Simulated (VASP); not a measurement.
# NdAs (P4/mmm) in VASP: notebook, part 2 of 2

VASP 6.6.1. Earlier steps stand in the parts before.

### Step 4. Single point, PBE, collinear spin, ferromagnetic start

Input file INCAR:

```
  PREC = Accurate
  ENCUT = 400
  EDIFF = 1E-6
  ISMEAR = 1
  SIGMA = 0.2
  LREAL = F
  LASPH = T
  NELM = 100
  ALGO = Normal
  ISIF = 2
  LWAVE = F
  LCHARG = F
  ISPIN = 2
  MAGMOM = 3 0
  LORBIT = 11
  LMAXMIX = 6
  GGA = PE
  ADDGRID = F
```

Input file KPOINTS:

```
regular mesh
0
Gamma
  11 11 12
```

Input file POSCAR:

```
NdAs
1.0
    3.8838100000      0.0000000000      0.0000000000
    0.0000000000      3.8838100000      0.0000000000
    0.0000000000      0.0000000000      3.2766250000
Nd As
1 1
Direct
    0.0000000000      0.0000000000      0.0000000000
    0.5000000000      0.5000000000      0.5000000000
```

Potentials or basis: VASP PAW PBE potentials, release 64 (Nd, As).

Launch:

```bash
> cat potpaw_PBE.64/Nd/POTCAR potpaw_PBE.64/As/POTCAR > POTCAR
> mpirun -np 1 vasp_std > vasp.out
```

OUTCAR:

```text
PREC = Accurate
   ENCUT = 400
   EDIFF = 1E-6
   ISMEAR = 1
   LREAL = F
   LASPH = T
   NELM = 100
   ISIF = 2
   ISPIN = 2
   LORBIT = 11
   GGA = PE

 Found    147 irreducible k-points:

 Following reciprocal coordinates:
            Coordinates               Weight
  0.000000  0.000000  0.000000      1.000000
  0.090909  0.000000  0.000000      4.000000
  0.181818  0.000000  0.000000      4.000000
  0.272727  0.000000  0.000000      4.000000
  0.363636  0.000000  0.000000      4.000000
  0.454545  0.000000  0.000000      4.000000
   k-points           NKPTS =    147   k-points in BZ     NKDIM =    147   number of bands    NBANDS=     15
   number of dos      NEDOS =    301   number of ions     NIONS =      2
   total plane-waves  NPLWV =  18816
   dimension x,y,z NGX =    28 NGY =   28 NGZ =   24
   dimension x,y,z NGXF=    56 NGYF=   56 NGZF=   48
   ions per type =               1   1
   NGX,Y,Z   is equivalent  to a cutoff of  11.99, 11.99, 12.18 a.u.
   NGXF,Y,Z  is equivalent  to a cutoff of  23.97, 23.97, 24.35 a.u.
 SYSTEM =  unknown system
   PREC   = accura    normal or accurate (medium, high low for compatibility)
   ISTART =      0    job   : 0-new  1-cont  2-samecut
[... 279 lines left out ...]
     10       7.2009     -0.00000
     11       7.5314     -0.00000
     12       7.6926     -0.00000
     13       7.9975     -0.00000
     14       8.2589     -0.00000
     15       8.2972     -0.00000

 [... further k-points ...]
[... 5 lines left out ...]
  --------------------------------------------------------------------------------------
  -------------------------------------------------------------------------------------
  Total       -0.6735649     -0.6735649     -0.0613348      0.0000000      0.0000000     -0.0000000
  in kB      -21.8347062    -21.8347062     -1.9882666      0.0000000      0.0000000     -0.0000000
  external PRESSURE =     -15.2192263 kB  Pullay stress =       0.0000000 kB

 VOLUME and BASIS-vectors are now :
 -----------------------------------------------------------------------------
  energy-cutoff  :      400.00
  volume of cell :       49.42
      direct lattice vectors                 reciprocal lattice vectors
     3.883810000  0.000000000  0.000000000     0.257479125  0.000000000  0.000000000
     0.000000000  3.883810000  0.000000000     0.000000000  0.257479125  0.000000000
     0.000000000  0.000000000  3.276625000     0.000000000  0.000000000  0.305192080

 POSITION                                       TOTAL-FORCE (eV/Angst)
 -----------------------------------------------------------------------------------
      0.00000      0.00000      0.00000         0.000000      0.000000      0.000000
      1.94190      1.94190      1.63831         0.000000      0.000000      0.000000
 -----------------------------------------------------------------------------------
    total drift:                               -0.000000      0.000000      0.000000

  FREE ENERGIE OF THE ION-ELECTRON SYSTEM (eV)
  ---------------------------------------------------
  free  energy   TOTEN  =       -13.4557349318 eV

  energy  without entropy=      -13.4724994182  energy(sigma->0) =      -13.46132309

 total charge

# of ion       s       p       d       f       tot
--------------------------------------------------
    1        1.982   5.419   0.495   3.299  11.195
    2        1.233   1.509   0.018   0.000   2.761
--------------------------------------------------
tot          3.215   6.928   0.514   3.299  13.956

 magnetization (x)

# of ion       s       p       d       f       tot
--------------------------------------------------
    1       -0.009  -0.118   0.146   3.202   3.221
    2       -0.008  -0.108   0.004   0.000  -0.113
--------------------------------------------------
tot         -0.017  -0.226   0.150   3.202   3.108
```

OSZICAR:

```text
N       E                     dE             d eps       ncg     rms          rms(c)
DAV:   1     0.132300195709E+03    0.13230E+03   -0.63735E+03  9388   0.234E+03
DAV:   2     0.394408325938E+00   -0.13191E+03   -0.12614E+03 14107   0.326E+02
DAV:   3    -0.132045392927E+02   -0.13599E+02   -0.13308E+02 14652   0.150E+02
[... 14 lines left out ...]
DAV:  18    -0.134556502257E+02   -0.69597E-03   -0.22430E-03 15085   0.618E-01    0.150E-01
DAV:  19    -0.134554264597E+02    0.22377E-03   -0.94913E-04 15674   0.442E-01    0.708E-02
DAV:  20    -0.134557285367E+02   -0.30208E-03   -0.55534E-04 15219   0.287E-01    0.376E-02
DAV:  21    -0.134557252009E+02    0.33358E-05   -0.41506E-05 15728   0.816E-02    0.255E-02
DAV:  22    -0.134557346400E+02   -0.94391E-05   -0.16765E-05 11968   0.500E-02    0.796E-03
DAV:  23    -0.134557349318E+02   -0.29177E-06   -0.93364E-07  6982   0.187E-02
   1 F= -.13455735E+02 E0= -.13461323E+02  d E =0.167645E-01  mag=     3.5109
```

It took 2.8 min on 1 thread of Intel Xeon Platinum 8559C (Emerald Rapids), shared host; peak memory 0.27 GiB.

The run converged, but some of its settings lie outside the range that counts as converged, so its numbers aren't taken as properties of the crystal.

What came out:

```yaml
Free_energy: -13.4557 eV
Pressure: -1.5 GPa
Band_gap_on_the_k_mesh: none (metal or under the smearing width)
Net_moment: 3.51 μB per cell
Site_moments: Nd +3.22; As -0.11 μB
Valence_electrons_inside_the_program's_atomic_spheres: Nd 11.20; As 2.76
```

Caveat: the cutoff is under 1.25 times the usual one of these potentials, so pressure, stress and relaxed cells hold a basis-set (Pulay) error; the magnetic or orbital state may not be the lowest; spin-orbit coupling is left out, which moves the levels of the heavy elements; without U or exact exchange the f levels are misplaced, which can close gaps and shift moments and volumes.
